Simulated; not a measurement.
CuP₂ single point

The input, for the program (plane waves, PAW):

```yaml
crystal:
  lattice:
    - [5.887685, 0.0, 0.0]
    - [0.0, 4.877991, 0.0]
    - [2.943315, 0.0, 7.045647]
  atoms:
    - { symbol: P, position: [0.8261, 0.1147, 0.5805] }
    - { symbol: P, position: [0.6739, 0.6147, 0.9195] }
    - { symbol: P, position: [0.1739, 0.8853, 0.4195] }
    - { symbol: P, position: [0.3261, 0.3853, 0.0805] }
    - { symbol: Cu, position: [0.7277, 0.4605, 0.4158] }
    - { symbol: Cu, position: [0.7723, 0.9605, 0.0842] }
    - { symbol: Cu, position: [0.2723, 0.5395, 0.5842] }
    - { symbol: Cu, position: [0.2277, 0.0395, 0.9158] }
    - { symbol: P, position: [0.5504, 0.7788, 0.6989] }
    - { symbol: P, position: [0.9496, 0.2788, 0.8011] }
    - { symbol: P, position: [0.4496, 0.2212, 0.3011] }
    - { symbol: P, position: [0.0504, 0.7212, 0.1989] }
  symmetry: { tolerance: 0.0003 }
kpoints:
  mp_grid: { grid: [5, 5, 4], shift: [0, 0, 0] }
  band_path:
    path:
      - [0.0, 0.0, 0.0]
      - [0.0, 0.5, 0.0]
      - [0.0, 0.5, 0.5]
      - [0.0, 0.0, 0.5]
      - [0.0, 0.0, 0.0]
      - [-0.5, 0.0, 0.0]
      - [-0.5, 0.5, 0.0]
      - [0.0, 0.5, 0.0]
      - [-0.5, 0.5, -0.5]
      - [-0.5, 0.0, -0.5]
      - [0.0, 0.0, 0.0]
    npoints: 6
magnetization:
  spin_polarized: false
scf:
  occupations: { method: fermi_dirac }
  lower_state_search: "off"
  max_iter: 200
hamiltonian:
  pseudopotentials: { kind: paw }
  xc: pbe
basis:
  ecutwfc: 420
  fft_grid_basis: typed
output:
  forces: true
  stress: true
  eigenvalues: true
  bader: true
  populations: true
  elf: true
  write_potential: true
  volumetric_format: npy
  dos:
    e_range: [-12, 8]
    de: 0.05
    projected: { site_lists: { Cu: [Cu], P: [P] } }
checkpoint:
  read: saved_state
```

The saved state is an earlier solution for the same cell, perhaps on another mesh. 

Parts of the output:

```
Pseudopotentials: kind: paw
Pseudopotential: P, paw, valence charge 5, recommended cutoff 420 eV (normal), P.paw
Pseudopotential: Cu, paw, valence charge 19, recommended cutoff 420 eV (normal), Cu.paw
Functional definition: PBE
  exchange = pbe_x(kappa = kappa, mu = beta*pi^2/3)
  correlation = pbe_c(beta = beta)
Crystal: 12 atoms, lattice volume = 202.352 Å³
Basis set: ecut = 420 eV, 3943 PW (Γ), exchange–correlation on 80×72×108 points (8 copies of the dense FFT grid, shifted against one another)
Bands: 70, of which v1, the nominal top of the filled ones, is band 58 counted from 1 (57 counted from 0)
Symmetry: 4 space group operations
Space group: P21/c (ITA 14), of the structure as read, at distance tolerance 1.8e-3 Å
k-points: 33 of 100
Initial density: read from a saved state, or passed on in memory by an earlier SCF of this step, an earlier step, the calling program or the single point that the run made first
Functional: x = pbe(κ = 0.804, μ = 0.2195), c = pbe(β = 0.0667)
SCF iter   1: F=—  Δρ=7.64e-4  dr2=1.09e-3
SCF iter   2: F=—  Δρ=4.00e-4  dr2=3.34e-4
SCF iter   3: F=—  Δρ=3.03e-4  dr2=1.36e-4
SCF iter   4: F=—  Δρ=6.33e-5  dr2=7.82e-6
SCF iter   5: F=—  Δρ=1.14e-5  dr2=3.28e-7
SCF iter   6: F=-32547.7072 eV  Δρ=4.20e-6  dr2=5.31e-8
Free energy (F): -32547.7072 eV
Harris-Foulkes:  -32547.7072 eV  (|F-HF|=1.29e-8)
Internal energy: -32547.7042 eV  (E = F + TS)
E sigma→0 (E₀):  -32547.7057 eV
Entropy (-TS):   -0.0030 eV (-0.250 meV/atom)
Fermi energy:    9.8237 eV
--- Per-component energies (eV) ---
  E_band       = -1877.6425
  E_kinetic    = 1760.8719
  E_local      = -24151.9076  (includes V_loc(G=0)·N_el)
  E_nonlocal   = 1837.2262
  E_hartree    = 10753.1922
  E_xc         = -848.2803
  E_vxc        = -946.0564  (∫ρ·V_xc dr)
  E_paw        = -11214.7766  (= ΣΔE_a)
  E_vpaw       = -1884.1796  (= ΣTr[D̂ρ^β])
  E_aug_tail   = 0.0011  (compensation charges beyond the density's cutoff)
  E_ewald      = -10684.0311
  E_smearing   = -0.0030  (= −TS)
--- Forces (eV/Å), atoms counted from 1 ---
  atom   1  P      0.0254     0.0804    -0.0884
  atom   2  P     -0.0254     0.0804     0.0884
  atom   3  P     -0.0254    -0.0804     0.0884
  atom   4  P      0.0254    -0.0804    -0.0884
  atom   5  Cu     0.0406    -0.0161     0.0967
  atom   6  Cu    -0.0406    -0.0161    -0.0967
  atom   7  Cu    -0.0406     0.0161    -0.0967
  atom   8  Cu     0.0406     0.0161     0.0967
  atom   9  P     -0.1460    -0.0437     0.0786
  atom  10  P      0.1460    -0.0437    -0.0786
  atom  11  P      0.1460     0.0437    -0.0786
  atom  12  P     -0.1460     0.0437     0.0786
--- Stress (GPa, compression-positive) ---
       -3.0160       0.0000      -0.0391
        0.0000      -2.7965       0.0000
       -0.0391       0.0000      -2.9605
  P = ⅓ Tr σ = -2.9243 GPa (-29.243 kbar)
--- Bader charges: 12 sites ---
  site symbol  charge [e]  shift [e]
     0      P     -0.0357     0.0017
     1      P     -0.0357     0.0017
     2      P     -0.0357     0.0017
     3      P     -0.0357     0.0017
     4     Cu      0.2774     0.0030
     5     Cu      0.2774     0.0030
     6     Cu      0.2774     0.0030
     7     Cu      0.2774     0.0030
     8      P     -0.2417     0.0013
     9      P     -0.2417     0.0013
    10      P     -0.2417     0.0013
    11      P     -0.2417     0.0013
```

Origin: a database entry at a rescaled volume.

Timing: the run behind this (12 atoms in its input) took 3 min on one thread (processor not recorded). The program was a development build.
